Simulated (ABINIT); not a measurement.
# Cr2GeC (P6_3/mmc) in ABINIT: reference runs

How does Cr2GeC come out in PBE? The cell is run as given.

All numbers are computed with ABINIT 10.8.3 (patched build); they aren't measurements. Logs are shortened: lines on timing, memory, paths and dates and some standing lists are left out, and cuts for length are marked. The log counts tension as positive stress, the text compression.

### Step 1. The structure

It takes space group P6_3/mmc (No. 194, hexagonal). The conventional cell has a = 2.982 Å, b = 2.982 Å, c = 12.217 Å, α = 90.00°, β = 90.00°, γ = 120.00°. Around Ge (site symmetry -6m2) lie 6 Cr at 2.62 Å and 6 Ge at 2.98 Å. Around Cr (site symmetry 3m) lie 3 C at 2.03 Å. C (site symmetry -3m) has 6 Cr at 2.03 Å as nearest neighbours.

The cell comes from a database or a generator and needn't be the stable form of this composition.

### Step 2. Single point, PBE, collinear spin, ferromagnetic start

run.abi

```
# Pseudopotentials
pp_dirpath "./"
pseudos "Ge.GGA_PBE-JTH.xml, Cr.GGA_PBE-JTH.xml, C.GGA_PBE-JTH.xml"

# Structure
structure "poscar:POSCAR"
natom 8

# Plane-wave basis
ecut 625.861884 eV
pawecutdg 45.0
pawxcdev 0

# k points
kptopt 1
ngkpt 10 10 3
nshiftk 1
shiftk 0.0 0.0 0.0

# Exchange and correlation
ixc 11

# Bands and occupations
nband 59
occopt 3
tsmear 0.05 eV

# Spin
nsppol 2
spinat
     0.0000000000     0.0000000000     0.0000000000
     0.0000000000     0.0000000000     0.0000000000
     0.0000000000     0.0000000000     3.0000000000
     0.0000000000     0.0000000000     3.0000000000
     0.0000000000     0.0000000000     3.0000000000
     0.0000000000     0.0000000000     3.0000000000
     0.0000000000     0.0000000000     0.0000000000
     0.0000000000     0.0000000000     0.0000000000

# SCF cycle
nstep 100
tolvrs 1.0e-9

# Output
iomode 3
prtwf 0
prtden 0
prteig 0
prtebands 0
enunit 2
```

POSCAR

```
Cr2GeC
1.0
    2.9820174295      0.0000000000      0.0000000000
   -1.4910087147      2.5825028484      0.0000000000
    0.0000000000      0.0000000000     12.2174298600
Ge Cr C
2 4 2
Direct
    0.3333333333      0.6666666667      0.7500000000  Ge
    0.6666666667      0.3333333333      0.2500000000  Ge
    0.6666666667      0.3333333333      0.9112248100  Cr
    0.3333333333      0.6666666667      0.0887751900  Cr
    0.3333333333      0.6666666667      0.4112248100  Cr
    0.6666666667      0.3333333333      0.5887751900  Cr
    0.0000000000      0.0000000000      0.0000000000  C
    0.0000000000      0.0000000000      0.5000000000  C
```

Potentials or basis: JTH PAW PBE v2.0.

Launch:

```sh
$ mpirun --bind-to none -np 4 abinit run.abi > log 2>&1
```

run.abo:

```text
.Version 10.8.3 of ABINIT
 Symmetries : space group P6_3/m m c (#194); Bravais hP (primitive hexag.)
================================================================================
 Values of the parameters that define the memory need of the present run
     intxc =       0    ionmov =       0      iscf =      17    lmnmax =      18
     lnmax =       6     mgfft =     100  mpssoang =       3    mqgrid =    6972
     natom =       8  nloc_mem =       2    nspden =       2   nspinor =       1
    nsppol =       2      nsym =      24    n1xccc =       1    ntypat =       3
    occopt =       3   xclevel =       2
       mpw =        3381          nfft =       72900          nkpt =          28
Pmy_natom=         2
 PAW method is used; the additional fine FFT grid is defined by:
   mgfftf=       144    nfftf =    186624
================================================================================
================================================================================

--------------------------------------------------------------------------------
------------- Echo of variables that govern the present computation ------------
--------------------------------------------------------------------------------
 -outvars: echo values of preprocessed input variables --------
            acell      1.0000000000E+00  1.0000000000E+00  1.0000000000E+00 Bohr
              amu      7.26100000E+01  5.19961000E+01  1.20110000E+01
             ecut      2.30000000E+01 Hartree
           enunit           2
              ixc          11
         kptrlatt       10    0    0      0   10    0      0    0    3
          kptrlen      5.63519624E+01
            natom           8
            nband          59
            ngfft          27      27     100
          ngfftdg          36      36     144
             nkpt          28
           nspden           2
           nsppol           2
            nstep         100
             nsym          24
           ntypat           3
           occopt           3
        pawecutdg      4.50000000E+01 Hartree
         pawxcdev           0
           prtden           0
        prtebands           0
           prteig           0
            prtwf           0
            rprim      5.6351962444E+00  0.0000000000E+00  0.0000000000E+00
                      -2.8175981221E+00  4.8802231029E+00  0.0000000000E+00
                       0.0000000000E+00  0.0000000000E+00  2.3087596398E+01
          spgroup         194
           spinat      0.0000000000E+00  0.0000000000E+00  0.0000000000E+00
                       0.0000000000E+00  0.0000000000E+00  0.0000000000E+00
                       0.0000000000E+00  0.0000000000E+00  3.0000000000E+00
                       0.0000000000E+00  0.0000000000E+00  3.0000000000E+00
                       0.0000000000E+00  0.0000000000E+00  3.0000000000E+00
                       0.0000000000E+00  0.0000000000E+00  3.0000000000E+00
                       0.0000000000E+00  0.0000000000E+00  0.0000000000E+00
                       0.0000000000E+00  0.0000000000E+00  0.0000000000E+00
           tolvrs      1.00000000E-09
           tsmear      1.83746611E-03 Hartree
            typat      1  1  2  2  2  2  3  3
           useylm           1
           xangst      3.3333426439E-11  1.7216685656E+00  9.1630723950E+00
                       1.4910087148E+00  8.6083428280E-01  3.0543574650E+00
                       1.4910087148E+00  8.6083428280E-01  1.1132825203E+01
                       3.3333426439E-11  1.7216685656E+00  1.0846046571E+00
                       3.3333426439E-11  1.7216685656E+00  5.0241102729E+00
                       1.4910087148E+00  8.6083428280E-01  7.1933195871E+00
                       2.4830283076E-16  4.7785902058E-17  1.3564071932E-15
                       2.4830283076E-16  4.7785902058E-17  6.1087149300E+00
            xcart      6.2991046809E-11  3.2534820686E+00  1.7315697298E+01
                       2.8175981223E+00  1.6267410343E+00  5.7718990995E+00
                       2.8175981223E+00  1.6267410343E+00  2.1037990641E+01
                       6.2991046809E-11  3.2534820686E+00  2.0496057569E+00
                       6.2991046809E-11  3.2534820686E+00  9.4941924421E+00
                       2.8175981223E+00  1.6267410343E+00  1.3593403956E+01
                       4.6922434642E-16  9.0302267568E-17  2.5632381104E-15
                       4.6922434642E-16  9.0302267568E-17  1.1543798199E+01
             xred      3.3333333333E-01  6.6666666667E-01  7.5000000000E-01
                       6.6666666667E-01  3.3333333333E-01  2.5000000000E-01
                       6.6666666667E-01  3.3333333333E-01  9.1122481000E-01
                       3.3333333333E-01  6.6666666667E-01  8.8775190000E-02
                       3.3333333333E-01  6.6666666667E-01  4.1122481000E-01
                       6.6666666667E-01  3.3333333333E-01  5.8877519000E-01
                       9.2518585385E-17  1.8503717077E-17  1.1102230246E-16
                       9.2518585385E-17  1.8503717077E-17  5.0000000000E-01
            znucl       32.00000   24.00000    6.00000

[... 239 lines left out ...]
   0.38684    0.38684    0.38911    0.38911    0.45415    0.48020    0.54300    0.54300
   0.55582    0.55582    0.59259
      occupation numbers for kpt#   1
   1.00000    1.00000    1.00000    1.00000    1.00000    1.00000    1.00000    1.00000
   1.00000    1.00000    1.00000    1.00000    1.00000    1.00000    1.00000    1.00000
   1.00000    1.00000    1.00000    1.00000    1.00000    1.00000    1.00000    1.00000
   1.00000    1.00000    1.00000    1.00000    1.00000    1.00000    1.00000    1.00000
   1.00000    1.00000    1.00000    1.00000    1.00000    1.00000    1.00000    1.00000
   1.00000    1.00000    1.00000    1.00000    1.00000    1.00000    0.99999    0.99999
   0.05862    0.05862    0.01780    0.01780    0.00000    0.00000    0.00000    0.00000
   0.00000    0.00000    0.00000
 prteigrs : prtvol=0 or 1, do not print more k-points.

 Eigenvalues (hartree) for nkpt=  28  k points, SPIN DOWN:
 kpt#   1, nband= 59, wtk=  0.00333, kpt=  0.0000  0.0000  0.0000 (reduced coord)
  -2.24613   -2.24612   -2.24477   -2.24477   -1.19397   -1.19384   -1.19153   -1.19153
  -1.19152   -1.19152   -1.19026   -1.19026   -1.19026   -1.19026   -1.18607   -1.18594
  -0.52564   -0.52564   -0.52563   -0.52563   -0.52177   -0.52176   -0.52068   -0.52068
  -0.52068   -0.52068   -0.11216   -0.09306   -0.06189   -0.02478    0.12044    0.17751
   0.24386    0.25021    0.25021    0.25167    0.25167    0.30183    0.35446    0.35446
   0.35578    0.35578    0.35850    0.37115    0.37672    0.37672    0.38313    0.38313
   0.40885    0.40885    0.41133    0.41133    0.48259    0.49794    0.55143    0.55143
   0.56715    0.56715    0.59803
      occupation numbers for kpt#   1
   1.00000    1.00000    1.00000    1.00000    1.00000    1.00000    1.00000    1.00000
   1.00000    1.00000    1.00000    1.00000    1.00000    1.00000    1.00000    1.00000
   1.00000    1.00000    1.00000    1.00000    1.00000    1.00000    1.00000    1.00000
   1.00000    1.00000    1.00000    1.00000    1.00000    1.00000    1.00000    1.00000
   1.00000    1.00000    1.00000    1.00000    1.00000    1.00000    1.00000    1.00000
   1.00000    1.00000    1.00000    0.99687    0.93890    0.93890    0.31915    0.31915
   0.00000    0.00000    0.00000    0.00000    0.00000    0.00000    0.00000    0.00000
   0.00000    0.00000    0.00000
 prteigrs : prtvol=0 or 1, do not print more k-points.

 Fermi (or HOMO) energy (eV) =  10.38774   Average Vxc (eV)= -12.24951
 Eigenvalues (   eV  ) for nkpt=  28  k points, SPIN UP:
 kpt#   1, nband= 59, wtk=  0.00333, kpt=  0.0000  0.0000  0.0000 (reduced coord)
 -61.97175  -61.97165  -61.93616  -61.93608  -33.39326  -33.38990  -33.22596  -33.22596
 -33.22589  -33.22589  -33.19263  -33.19263  -33.19242  -33.19242  -33.18887  -33.18551
 -14.29681  -14.29681  -14.29668  -14.29668  -14.19057  -14.19040  -14.16800  -14.16800
 -14.16785  -14.16785   -3.05933   -2.52607   -1.69656   -0.65937    3.13770    4.54318
   6.49036    6.49036    6.53059    6.53059    6.55810    7.71302    8.82017    9.02181
   9.02181    9.04008    9.05792    9.05792    9.67167    9.67167    9.81895    9.81895
  10.52656   10.52656   10.58827   10.58827   12.35794   13.06699   14.77588   14.77588
  15.12472   15.12472   16.12516
 prteigrs : prtvol=0 or 1, do not print more k-points.

 Eigenvalues (   eV  ) for nkpt=  28  k points, SPIN DOWN:
 kpt#   1, nband= 59, wtk=  0.00333, kpt=  0.0000  0.0000  0.0000 (reduced coord)
 -61.12025  -61.12014  -61.08343  -61.08334  -32.48949  -32.48591  -32.42309  -32.42309
 -32.42303  -32.42303  -32.38871  -32.38871  -32.38851  -32.38851  -32.27463  -32.27100
 -14.30333  -14.30333  -14.30319  -14.30319  -14.19802  -14.19785  -14.16846  -14.16846
 -14.16832  -14.16832   -3.05204   -2.53217   -1.68418   -0.67437    3.27722    4.83023
   6.63581    6.80869    6.80869    6.84842    6.84842    8.21329    9.64521    9.64521
   9.68128    9.68128    9.75531   10.09956   10.25114   10.25114   10.42563   10.42563
  11.12545   11.12545   11.19293   11.19293   13.13181   13.54975   15.00511   15.00511
  15.43290   15.43290   16.27331
 prteigrs : prtvol=0 or 1, do not print more k-points.

--- !EnergyTerms
iteration_state     : {dtset: 1, }
comment             : Components of total free energy in Hartree
kinetic             :  7.87673508001971E+01
hartree             :  1.05211796055545E+02
xc                  : -2.71878865157107E+01
Ewald energy        : -3.81965278859982E+02
psp_core            :  2.27964231886260E+01
local_psp           : -3.26014795799326E+02
PAW spherical_terms : -2.39494656768171E+01
internal            : -5.52341856807468E+02
'-kT*entropy'       : -2.41047569963706E-03
total_energy        : -5.52344267283167E+02
total_energy_eV     : -1.50300531977956E+04
...

--- !EnergyTermsDC
iteration_state     : {dtset: 1, }
comment             : '"Double-counting" decomposition of free energy'
band_energy         : -4.87593387139628E+01
Ewald energy        : -3.81965278859982E+02
psp_core            :  2.27964231886260E+01
xc_dc               : -9.83361431029797E+01
PAW spherical_terms : -4.60775241289780E+01
internal            : -5.52341861617277E+02
'-kT*entropy'       : -2.41047569963706E-03
total_energy_dc     : -5.52344272092976E+02
total_energy_dc_eV  : -1.50300533286772E+04
...

--- !EnergyTermsWithPAWCore
iteration_state     : {dtset: 1, }
comment             : 'Components of total free energy, including PAW core contributions'
Total energy        : -8.47772282549793E+03
Total energy DC     : -8.47772283030774E+03
Total energy (eV)   : -2.30690590290994E+05
Total energy DC (eV): -2.30690590421875E+05
...

 Cartesian components of stress tensor (hartree/bohr^3)
  sigma(1 1)=  3.41779721E-04  sigma(3 2)=  0.00000000E+00
  sigma(2 2)=  3.41779723E-04  sigma(3 1)=  0.00000000E+00
  sigma(3 3)=  3.94015137E-04  sigma(2 1)= -7.01755650E-13

-Cartesian components of stress tensor (GPa)         [Pressure= -1.0568E+01 GPa]
- sigma(1 1)=  1.00555065E+01  sigma(3 2)=  0.00000000E+00
- sigma(2 2)=  1.00555066E+01  sigma(3 1)=  0.00000000E+00
- sigma(3 3)=  1.15923256E+01  sigma(2 1)= -2.06463640E-08

== END DATASET(S) ==============================================================
================================================================================

 -outvars: echo values of variables after computation  --------
            acell      1.0000000000E+00  1.0000000000E+00  1.0000000000E+00 Bohr
           etotal     -5.5234427209E+02
            fcart      3.1655995336E-28  1.7242073041E-29 -1.0933814214E-30
                      -6.5701122396E-29  1.7242073048E-29  7.2892094762E-31
                      -6.5701122396E-29  5.1381377679E-28  2.2162700864E-02
                       2.9864146544E-29 -9.3107194453E-29 -2.2162700864E-02
                      -1.6126639134E-28 -2.0345646195E-28  2.2162700864E-02
                      -1.1348375687E-28 -1.7586914507E-28 -2.2162700864E-02
                       2.9864146544E-29 -3.7932560703E-29 -0.0000000000E+00
                       2.9864146544E-29 -3.7932560703E-29 -0.0000000000E+00
            rprim      5.6351962444E+00  0.0000000000E+00  0.0000000000E+00
                      -2.8175981221E+00  4.8802231029E+00  0.0000000000E+00
                       0.0000000000E+00  0.0000000000E+00  2.3087596398E+01
           strten      3.4177972076E-04  3.4177972286E-04  3.9401513736E-04
                       0.0000000000E+00  0.0000000000E+00 -7.0175564981E-13
           xangst      3.3333426439E-11  1.7216685656E+00  9.1630723950E+00
                       1.4910087148E+00  8.6083428280E-01  3.0543574650E+00
                       1.4910087148E+00  8.6083428280E-01  1.1132825203E+01
                       3.3333426439E-11  1.7216685656E+00  1.0846046571E+00
                       3.3333426439E-11  1.7216685656E+00  5.0241102729E+00
                       1.4910087148E+00  8.6083428280E-01  7.1933195871E+00
                       2.4830283076E-16  4.7785902058E-17  1.3564071932E-15
                       2.4830283076E-16  4.7785902058E-17  6.1087149300E+00
             xred      3.3333333333E-01  6.6666666667E-01  7.5000000000E-01
                       6.6666666667E-01  3.3333333333E-01  2.5000000000E-01
                       6.6666666667E-01  3.3333333333E-01  9.1122481000E-01
                       3.3333333333E-01  6.6666666667E-01  8.8775190000E-02
                       3.3333333333E-01  6.6666666667E-01  4.1122481000E-01
                       6.6666666667E-01  3.3333333333E-01  5.8877519000E-01
                       9.2518585385E-17  1.8503717077E-17  1.1102230246E-16
                       9.2518585385E-17  1.8503717077E-17  5.0000000000E-01
 Calculation completed.
```

It took 7.3 min on 4 MPI ranks of Arm Neoverse V1, shared host; peak memory 1 GiB.

Results:

* Free energy: -15030.0533 eV
* Pressure: -10.6 GPa
* Largest force: 1.140 eV/Å
* Band gap on the k mesh: none (metal or under the smearing width)
* Net moment: 3.12 μB per cell
* Site moments: Ge -0.02; Cr +0.77; C -0.05 μB
* Valence electrons inside the program's atomic spheres: Ge 12.36; Cr 12.17; C 2.44

Forces on the atoms (eV/Å):
```
Ge   0.000  0.000  0.000
Ge   0.000  0.000  0.000
Cr   0.000  0.000  1.140
Cr   0.000  0.000 -1.140
Cr   0.000  0.000  1.140
Cr   0.000  0.000 -1.140
C    0.000  0.000  0.000
C    0.000  0.000  0.000
```

Caveat: forces of over 1 eV/Å show positions far from the minimum, so gaps and moduli don't describe the material at rest.
